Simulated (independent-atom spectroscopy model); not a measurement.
Simulated ion backscattering from a thin film (Rutherford cross sections with L'Ecuyer screening, mean atomic weights, no energy loss or resonances); ideal resolution, and atoms about as light as the ion give no peak. Conditions: 1 MeV ⁴He ions, scattering angle 170°.

Task: Which composition gives this spectrum?

```
energy (keV)  relative intensity
         597                45.6
         854               100.0
```

In this model the signal per atom, relative to the largest, is 0.114 for the peak at 597, 1.00 for the peak at 854.

A. P₂Ru
B. PRu
C. P₃Ru
D. P₄Ru

Result: D. Assignments: 597 P, 854 Ru. Intensity over signal per atom gives P 45.6/0.114 ≈ 400, Ru 100.0/1.00 ≈ 100, in the ratio 4 : 1.
